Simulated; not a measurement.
**Settings compared: CeCrGe₃**

input.yaml:

```yaml
crystal:
  lattice:
    - [6.111985, 0.0, 0.0]
    - [-3.055993, 5.293138, 0.0]
    - [0.0, 0.0, 5.68683]
  atoms:
    - { symbol: Ce, position: [0.3333, 0.6667, 0.75] }
    - { symbol: Ce, position: [0.6666, 0.3333, 0.25] }
    - { symbol: Cr, position: [0.0, 0.0, 0.0] }
    - { symbol: Cr, position: [0.0, 0.0, 0.5] }
    - { symbol: Ge, position: [0.19308, 0.3862, 0.25] }
    - { symbol: Ge, position: [0.80688, 0.19308, 0.75] }
    - { symbol: Ge, position: [0.6138, 0.80688, 0.25] }
    - { symbol: Ge, position: [0.80692, 0.6138, 0.75] }
    - { symbol: Ge, position: [0.19312, 0.80692, 0.25] }
    - { symbol: Ge, position: [0.3862, 0.19312, 0.75] }
  symmetry: { tolerance: 0.0003 }
kpoints:
  mp_grid: { grid: [4, 4, 3], shift: [0, 0, 0] }
magnetization:
  spin_polarized: false
scf:
  occupations: { method: fermi_dirac }
hamiltonian:
  pseudopotentials: { kind: paw }
  xc: pbe
basis:
  ecutwfc: 420
output:
  forces: true
  stress: true
  eigenvalues: true
```

Run with:

```bash
dft run input.yaml --threads 1 --pin off --max-ram 2560MiB --backend cpu --events-out ev --progress --plain --runs-dir out
```

Origin of the cell: a database entry, scaled a little.

The smearing width isn't typed, so it takes its default of 0.1 eV.

Output of this run (shortened):

```
SCF iter   1: F=—  HF=-45680.789337 eV  Δρ=1.11e-2  dr2=2.98e-1
SCF iter   2: F=—  HF=-45680.787985 eV  Δρ=5.78e-3  dr2=8.05e-2
SCF iter   3: F=—  HF=-45680.786774 eV  Δρ=7.55e-4  dr2=1.10e-3
SCF iter   4: F=—  HF=-45680.786743 eV  Δρ=3.01e-4  dr2=1.51e-4
SCF iter   5: F=—  HF=-45680.786756 eV  Δρ=1.93e-4  dr2=5.54e-5
SCF iter   6: F=—  HF=-45680.786877 eV  Δρ=4.75e-5  dr2=3.88e-6
SCF iter   7: F=—  HF=-45680.786877 eV  Δρ=1.05e-5  dr2=3.73e-7
SCF iter   8: F=-45680.786877 eV  HF=-45680.786877 eV  Δρ=3.29e-6  dr2=1.97e-8
SCF 1 converged in 8 iterations: F = -45680.786877 eV  dr2 = 1.97e-8
SCF converged after 8 iterations
Free energy (F): -45680.786877 eV
Harris-Foulkes:  -45680.786877 eV  (|F-HF|=3.61e-8)
Internal energy: -45680.295410 eV  (E = F + TS)
E sigma→0 (E₀):  -45680.541144 eV
Entropy (-TS):   -0.491467 eV (-49.147 meV/atom)
Fermi energy:    14.192993 eV
--- Per-component energies (eV) ---
  E_band       = -878.985545
  E_kinetic    = 2101.492549
  E_local      = -17249.197532  (includes V_loc(G=0)·N_el)
  E_nonlocal   = 2591.983908
  E_hartree    = 7604.465612
  E_xc         = -1182.816816
  E_vxc        = -1244.743509  (∫ρ·V_xc dr)
  E_paw        = -25469.071140  (= ΣΔE_a)
  E_vpaw       = -2287.449749  (= ΣTr[D̂ρ^β])
  E_aug_tail   = 0.002443  (compensation charges beyond the density's cutoff)
  E_ewald      = -14077.154433
  E_smearing   = -0.491467  (= −TS)
  Σ components = -45680.786877   (vs F -45680.786877, Δ=0.00e0)
--- Forces (eV/Å), atoms counted from 1 ---
  atom   1  Ce    -0.000000    -0.000000     0.000000
  atom   2  Ce     0.000000     0.000000     0.000000
  atom   3  Cr     0.000000    -0.000000     0.000000
[… 2 lines left out …]
  atom   6  Ge     0.277380    -0.160145     0.000000
  atom   7  Ge     0.277380     0.160145     0.000000
  atom   8  Ge    -0.000000     0.320290     0.000000
  atom   9  Ge    -0.277380     0.160145     0.000000
  atom  10  Ge    -0.277380    -0.160145     0.000000
  max |Σ_I F_I| component: 2.78e-17 eV/Å
--- Stress (GPa, compression-positive) ---
       -0.023565      -0.000000       0.000000
       -0.000000      -0.023565       0.000000
        0.000000       0.000000      -2.025910
  P = ⅓ Tr σ = -0.6910 GPa (-6.910 kbar)
```

The same input was run again with these changes:

1. `total_charge` default → 1; `hamiltonian.pseudopotentials` { kind: paw } → { kind: paw, source: jth }
2. `total_charge` default → -1; `basis.ecutwfc` 420 → "300 eV"
3. `hamiltonian.xc` pbe → lda; `scf.algorithm` default → density_mixing

| run | end | SCF iterations | P (GPa) | max force component (eV/Å) | moment (μB) | ΔE(σ→0) (meV/atom) |
| --- | --- | --- | --- | --- | --- | --- |
| base | converged | 8 | -0.69 | 0.320 | – | 0 |
| 1 | converged | 13 | – | 0.204 | – | – |
| 2 | converged | 11 | – | 0.344 | – | – |
| 3 | converged | 9 | -8.13 | 0.428 | – | – |

Energies are compared only where functional, datasets, charge and starting cell are the same.

Not properties of the system: run 2 (too coarse or loose: `basis.ecutwfc` = "300 eV").

Caveats of the base run: f shells without a U or exact exchange are poorly placed; no spin polarisation, so a magnetic state may lie lower; no spin-orbit coupling, though heavy elements are present; the k mesh is coarse if the cell is a metal.

Run 1: charged cell with a uniform background, whose pressure depends on convention; the cutoff lies below the datasets' advice.
Run 2: charged cell with a uniform background, whose pressure depends on convention; the cutoff lies below the datasets' advice.

The base run took 9.3 s of wall time on 1 CPU thread(s) of a shared host, from the program's own first density.
